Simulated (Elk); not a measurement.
Crystal: MgS (Niningerite).

```
CELL_PARAMETERS angstrom
0.00000 2.60165 2.60165
2.60165 0.00000 2.60165
2.60165 2.60165 0.00000
ATOMIC_POSITIONS crystal
S 0.50000 0.50000 0.50000
Mg 0.00000 0.00000 0.00000
```

Base run:

| Property | Result |
| --- | --- |
| Program | Elk 11.2.3 (patched build) |
| Functional | LDA |
| Potentials or basis | APW+lo |
| rgkmax | 8 |
| k mesh | 9 × 9 × 9 |
| Occupations | fermi-dirac, width 0.05 eV |
| Spin | no spin polarisation |

Its results: band gap on the k mesh 2.69 eV, indirect (least direct gap 3.48 eV).

Problem. The run is repeated on the same cell with these changes: functional from LDA to TB-mBJ. What comes out?

Solution. Band gap on the k mesh 4.13 eV, indirect (least direct gap 5.22 eV).

Caveats: the mesh misses the band edges, which the band path finds closer together; this is a model potential without an energy functional, so only levels have meaning (some runs).

Wall times with 2 atoms in the input: LDA band structure, 9.7 s; TB-mBJ band structure, 41 s. They ran on 2 threads of Arm Neoverse V2. Launch command: `OMP_NUM_THREADS=2 elk`. Each time covers all that its run computed. The hosts were shared with other jobs.
